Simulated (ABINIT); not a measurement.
# TePtSe (P3m1) in ABINIT: relaxation of cell and atoms with LDA

Aim: the relaxation of cell and atoms of TePtSe with LDA.

Everything below comes from runs of ABINIT 10.8.3 (patched build). Logs are shortened: lines on timing, memory, paths and dates and some standing lists are left out, and cuts for length are marked. The log counts tension as positive stress, the text compression.

**1. Starting point**

The structure is trigonal, space group P3m1 (No. 156). Conventional cell: a = 3.908 Å, b = 3.908 Å, c = 5.342 Å, α = 90.00°, β = 90.00°, γ = 120.00°. Pt (site symmetry 3m) has 3 Se at 2.59 Å and 3 Te at 2.65 Å as nearest neighbours. Around Te (site symmetry 3m) lie 3 Pt at 2.65 Å. Around Se (site symmetry 3m) lie 3 Pt at 2.59 Å.

The cell comes from a database or a generator and needn't be the stable form of this composition.

**2. Relaxation of cell and atoms, LDA**

Contents of run.abi:

```
# Pseudopotentials
pp_dirpath "./"
pseudos "Pt.LDA_PW-JTH.xml, Te.LDA_PW-JTH.xml, Se.LDA_PW-JTH.xml"

# Structure
acell 3.9076674072 3.9076674072 5.34241448 Angstrom
rprim
     1.0000000000     0.0000000000     0.0000000000
    -0.5000000000     0.8660254038     0.0000000000
     0.0000000000     0.0000000000     1.0000000000
ntypat 3
znucl 78 52 34
natom 3
typat 1 2 3
xred
     0.3333333333     0.6666666667     0.9924856600
     0.0000000000     0.0000000000     0.2526146700
     0.6666666667     0.3333333333     0.7548986700
chkprim 0
chksymtnons 0
tolsym 1.0e-6

# Plane-wave basis
ecut 16.0
pawecutdg 32.0
pawovlp -1

# k points
kptopt 1
ngkpt 8 8 5
nshiftk 1
shiftk 0.0 0.0 0.0

# Exchange and correlation
ixc 7

# Bands and occupations
nband 15
occopt 3
tsmear 0.05 eV

# SCF cycle
nstep 100
tolvrs 1.0e-9

# Output
iomode 3
prtwf 0
prtden 0
prteig 0
prtebands 0

# Relaxation
ionmov 2
ntime 60
tolmxf 0.0005
optcell 2
dilatmx 1.08
ecutsm 0.5
```

Potentials or basis: JTH PAW LDA v2.0.

Launch:

```
> abinit run.abi > log 2>&1
```

run.abo:

```text
.Version 10.8.3 of ABINIT
 Symmetries : space group P3 m 1 (#156); Bravais hP (primitive hexag.)
================================================================================
 Values of the parameters that define the memory need of the present run
     intxc =       0    ionmov =       2      iscf =      17    lmnmax =      18
     lnmax =       6     mgfft =      40  mpssoang =       3    mqgrid =    3001
     natom =       3  nloc_mem =       2    nspden =       1   nspinor =       1
    nsppol =       1      nsym =       6    n1xccc =       1    ntypat =       3
    occopt =       3   xclevel =       1
       mpw =        1848          nfft =       36000          nkpt =          40
 PAW method is used; the additional fine FFT grid is defined by:
   mgfftf=        60    nfftf =    121500
================================================================================
================================================================================

--------------------------------------------------------------------------------
------------- Echo of variables that govern the present computation ------------
--------------------------------------------------------------------------------
 -outvars: echo values of preprocessed input variables --------
            acell      7.3844211907E+00  7.3844211907E+00  1.0095700218E+01 Bohr
              amu      1.95080000E+02  1.27600000E+02  7.89600000E+01
          chkprim           0
      chksymtnons           0
          dilatmx      1.08000000E+00
             ecut      1.60000000E+01 Hartree
           ecutsm      5.00000000E-01 Hartree
           ionmov           2
              ixc           7
         kptrlatt        8    0    0      0    8    0      0    0    5
          kptrlen      5.04785011E+01
            natom           3
            nband          15
            ngfft          30      30      40
          ngfftdg          45      45      60
             nkpt          40
            nstep         100
             nsym           6
            ntime          60
           ntypat           3
           occopt           3
          optcell           2
        pawecutdg      3.20000000E+01 Hartree
          pawovlp     -1.0000000000E+00
           prtden           0
        prtebands           0
           prteig           0
            prtwf           0
            rprim      1.0000000000E+00  0.0000000000E+00  0.0000000000E+00
                      -5.0000000000E-01  8.6602540380E-01  0.0000000000E+00
                       0.0000000000E+00  0.0000000000E+00  1.0000000000E+00
          spgroup         156
           tolmxf      5.00000000E-04
           tolsym      1.00000000E-06
           tolvrs      1.00000000E-09
           tsmear      1.83746611E-03 Hartree
            typat      1  2  3
           useylm           1
           xangst     -1.9538363500E-10  2.2560928296E+00  5.3022697612E+00
                      -1.9538338653E-10  1.1280465081E-10  1.3495722709E+00
                       1.9538337034E+00  1.1280464149E+00  4.0329815855E+00
            xcart     -3.6922155964E-10  4.2633975626E+00  1.0019837694E+01
                      -3.6922109009E-10  2.1316989576E-10  2.5503219791E+00
                       3.6922105950E+00  2.1316987814E+00  7.6212306675E+00
             xred      3.3333333330E-01  6.6666666670E-01  9.9248566000E-01
                      -3.3333336091E-11  3.3333336091E-11  2.5261467000E-01
                       6.6666666663E-01  3.3333333337E-01  7.5489867000E-01
            znucl       78.00000   52.00000   34.00000

================================================================================

 chkinp: Checking input parameters for consistency.

================================================================================
== DATASET  1 ==================================================================

--- !DatasetInfo
iteration_state: {dtset: 1, }
dimensions: {natom: 3, nkpt: 40, mband: 15, nsppol: 1, nspinor: 1, nspden: 1, mpw: 1848, }
cutoff_energies: {ecut:  16.0, pawecutdg:  32.0, }
electrons: {nelect:   2.20000000E+01, charge:   0.00000000E+00, occopt:   3.00000000E+00, tsmear:   1.83746611E-03, }
meta: {optdriver: 0, ionmov: 2, optcell: 2, iscf: 17, paral_kgb: 0, }
...

 Exchange-correlation functional for the present dataset will be:
  LDA: Perdew-Wang 92 LSD fit to Ceperley-Alder data - ixc=7
  J.P.Perdew and Y.Wang, PRB 45, 13244 (1992)

 Real(R)+Recip(G) space primitive vectors, cartesian coordinates (Bohr,Bohr^-1):
 R(1)=  7.3844212  0.0000000  0.0000000  G(1)=  0.1354202  0.0781849  0.0000000
 R(2)= -3.6922106  6.3950963  0.0000000  G(2)=  0.0000000  0.1563698  0.0000000
 R(3)=  0.0000000  0.0000000 10.0957002  G(3)=  0.0000000  0.0000000  0.0990521
 Unit cell volume ucvol=  4.7676020E+02 bohr^3
 Angles (23,13,12)=  9.00000000E+01  9.00000000E+01  1.20000000E+02 degrees

[... 1055 lines left out ...]

--- !BeginCycle
iteration_state: {dtset: 1, itime: 10, icycle: 1, }
solver: {iscf: 17, nstep: 100, nline: 4, wfoptalg: 10, }
tolerances: {tolvrs: 1.00E-09, }
...
[... 95 lines left out ...]
 Difference of energy with previous step (new-old):
           Absolute (Ha)=-1.24175E-05
           Relative     =-2.73911E-07

--- Iteration: (11/60) Internal Cycle: (1/1)
--------------------------------------------------------------------------------

---SELF-CONSISTENT-FIELD CONVERGENCE--------------------------------------------

--- !BeginCycle
iteration_state: {dtset: 1, itime: 11, icycle: 1, }
solver: {iscf: 17, nstep: 100, nline: 4, wfoptalg: 10, }
tolerances: {tolvrs: 1.00E-09, }
...
[... 92 lines left out ...]
 Difference of energy with previous step (new-old):
           Absolute (Ha)=-1.15654E-06
           Relative     =-2.55116E-08

 At Broyd/MD step  11, gradients are converged :
  max grad (force/stress) = 4.0272E-04 < tolmxf= 5.0000E-04 ha/bohr (free atoms)

================================================================================

 ----iterations are completed or convergence reached----

 Mean square residual over all n,k,spin=   27.338E-08; max=  16.403E-05
 reduced coordinates (array xred) for    3 atoms
       0.333333333300      0.666666666700      0.988723260207
      -0.000000000033      0.000000000033      0.274445803933
       0.666666666633      0.333333333367      0.736829935860
 rms dE/dt=  1.5257E-03; max dE/dt=  2.1056E-03; dE/dt below (all hartree)
    1       0.000000000000     -0.000000000000      0.001477575459
    2       0.000000000000      0.000000000000      0.002105628873
    3       0.000000000000      0.000000000000     -0.003785714158

 cartesian coordinates (angstrom) at end:
    1     -0.00000000019464     2.24752037646691     4.83062910752310
    2     -0.00000000019464     0.00000000011238     1.34086649143742
    3      1.94640974121658     1.12376018828964     3.59994781018627

 cartesian forces (hartree/bohr) at end:
    1     -0.00000000000000     0.00000000000000    -0.00016734887812
    2      0.00000000000000    -0.00000000000000    -0.00023537391257
    3      0.00000000000000    -0.00000000000000     0.00040272279069
 frms,max,avg= 1.6519086E-04 4.0272279E-04   0.000E+00  0.000E+00  7.311E-06 h/b

 cartesian forces (eV/Angstrom) at end:
    1     -0.00000000000000     0.00000000000000    -0.00860542530845
    2      0.00000000000000    -0.00000000000000    -0.01210341322274
    3      0.00000000000000    -0.00000000000000     0.02070883853118
 frms,max,avg= 8.4944554E-03 2.0708839E-02   0.000E+00  0.000E+00  3.760E-04 e/A
 length scales=  7.356362680132  7.356362680232  9.232680565387 bohr
              =  3.892819482822  3.892819482875  4.885724147435 angstroms
 Fermi (or HOMO) energy (hartree) =  -0.01011   Average Vxc (hartree)=  -0.40375
 Eigenvalues (hartree) for nkpt=  40  k points:
 kpt#   1, nband= 15, wtk=  0.00313, kpt=  0.0000  0.0000  0.0000 (reduced coord)
  -0.57101   -0.43508   -0.27035   -0.23282   -0.23282   -0.14939   -0.14939   -0.10486
  -0.03948   -0.03948    0.02417    0.02417    0.03504    0.08416    0.15262
      occupation numbers for kpt#   1
   2.00000    2.00000    2.00000    2.00000    2.00000    2.00000    2.00000    2.00000
   2.00000    2.00000    0.00000    0.00000    0.00000    0.00000    0.00000
 prteigrs : prtvol=0 or 1, do not print more k-points.

--- !EnergyTerms
iteration_state     : {dtset: 1, itime: 11, icycle: 1, }
comment             : Components of total free energy in Hartree
kinetic             :  1.38098085225788E+01
hartree             :  7.13486790504326E+00
xc                  : -1.33357666045857E+01
Ewald energy        : -4.35931276478513E+01
psp_core            :  8.66675413700527E+00
local_psp           : -2.27069104378465E+01
PAW spherical_terms :  4.69061781027485E+00
internal            : -4.53337563153813E+01
'-kT*entropy'       : -3.48125593878271E-04
total_energy        : -4.53341044409752E+01
total_energy_eV     : -1.23360382605902E+03
...

--- !EnergyTermsDC
iteration_state     : {dtset: 1, itime: 11, icycle: 1, }
comment             : '"Double-counting" decomposition of free energy'
band_energy         : -4.81875977270932E+00
Ewald energy        : -4.35931276478513E+01
psp_core            :  8.66675413700527E+00
xc_dc               : -1.03629229351542E+01
PAW spherical_terms :  4.77427713224404E+00
internal            : -4.53337790864655E+01
'-kT*entropy'       : -3.48125593878271E-04
total_energy_dc     : -4.53341272120594E+01
total_energy_dc_eV  : -1.23360444569178E+03
...

--- !EnergyTermsWithPAWCore
iteration_state     : {dtset: 1, itime: 11, icycle: 1, }
comment             : 'Components of total free energy, including PAW core contributions'
Total energy        : -2.76194873461101E+04
Total energy DC     : -2.76194873688812E+04
Total energy (eV)   : -7.51564538090986E+05
Total energy DC (eV): -7.51564538710619E+05
...

 rms coord change=  9.5291E-03   atom, delta coord (reduced):
     1        0.000000000000      0.000000000000     -0.003762399793
     2        0.000000000000      0.000000000000      0.021831133933
     3        0.000000000000      0.000000000000     -0.018068734140

 Cartesian components of stress tensor (hartree/bohr^3)
  sigma(1 1)= -2.86910220E-06  sigma(3 2)=  0.00000000E+00
  sigma(2 2)= -2.86910292E-06  sigma(3 1)=  0.00000000E+00
  sigma(3 3)=  3.23236367E-06  sigma(2 1)=  0.00000000E+00

-Cartesian components of stress tensor (GPa)         [Pressure=  2.4575E-02 GPa]
- sigma(1 1)= -8.44119011E-02  sigma(3 2)=  0.00000000E+00
- sigma(2 2)= -8.44119223E-02  sigma(3 1)=  0.00000000E+00
- sigma(3 3)=  9.50994225E-02  sigma(2 1)=  0.00000000E+00

== END DATASET(S) ==============================================================
================================================================================

 -outvars: echo values of variables after computation  --------
            acell      7.3563626801E+00  7.3563626802E+00  9.2326805654E+00 Bohr
           etotal     -4.5334127212E+01
            fcart     -1.2200980930E-29  2.1132718872E-29 -1.6734887812E-04
                       6.1004904648E-30 -1.0566359436E-29 -2.3537391257E-04
                       6.1004904648E-30 -1.0566359436E-29  4.0272279069E-04
            rprim      1.0000000000E+00  0.0000000000E+00  0.0000000000E+00
                      -4.9999999999E-01  8.6602540379E-01  0.0000000000E+00
                       0.0000000000E+00  0.0000000000E+00  1.0000000000E+00
           strten     -2.8691022020E-06 -2.8691029217E-06  3.2323636714E-06
                       0.0000000000E+00  0.0000000000E+00  0.0000000000E+00
           xangst     -1.9464132604E-10  2.2475203765E+00  4.8306291075E+00
                      -1.9464099025E-10  1.1237602812E-10  1.3408664914E+00
                       1.9464097412E+00  1.1237601883E+00  3.5999478102E+00
             xred      3.3333333330E-01  6.6666666670E-01  9.8872326021E-01
                      -3.3333336091E-11  3.3333336091E-11  2.7444580393E-01
                       6.6666666663E-01  3.3333333337E-01  7.3682993586E-01
 Calculation completed.
```

It took 7.9 min on 1 thread of Arm Neoverse V1, shared host; peak memory 0.14 GiB.

What came out:

| Item | Value |
| --- | --- |
| Free energy | -1233.6044 eV |
| Relaxed volume | 21.37 Å³/atom |
| Relaxed cell | a = 3.893 Å, b = 3.893 Å, c = 4.886 Å, α = 90.00°, β = 90.00°, γ = 120.00° |
| Space group after relaxing (to 0.05 Å) | P3m1 (No. 156) |
| Energy gained by relaxing | 35.2 meV/atom |
| Ionic steps | 11 |
| Pressure after relaxing | 0.0 GPa |
| Largest force after relaxing | 0.021 eV/Å |
| Band gap on the k mesh | none (metal or under the smearing width) |
| Valence electrons inside the program's atomic spheres | Pt 8.71; Te 3.13; Se 3.91 |

Forces in eV/Å, atoms in the order of the input:
```
Pt   0.000  0.000 -0.009
Te   0.000  0.000 -0.012
Se   0.000  0.000  0.021
```

Step by step:
```tsv
step	energy change (eV)	largest force (eV/Å)	pressure (GPa)	volume (Å³)
1	0.0000	0.2608	-3.77	70.65
2	-0.0174	0.2515	-2.56	69.84
3	-0.0364	0.4499	0.31	67.95
4	-0.0408	0.4268	0.46	67.69
5	-0.0757	0.5202	0.92	65.16
6	-0.0839	0.5625	0.27	64.94
7	-0.0955	0.4572	-0.76	64.71
8	-0.1013	0.2723	-0.90	64.57
9	-0.1052	0.0820	-0.39	64.27
10	-0.1055	0.0330	-0.05	64.14
11	-0.1056	0.0207	0.02	64.12
```

Final structure:
```
Pt Te Se
1.0
     3.89282    0.00000    0.00000
    -1.94641    3.37128    0.00000
     0.00000    0.00000    4.88572
Pt Te Se
1 1 1
Direct
  0.33333 0.66667 0.98872
  0.00000 0.00000 0.27445
  0.66667 0.33333 0.73683
```
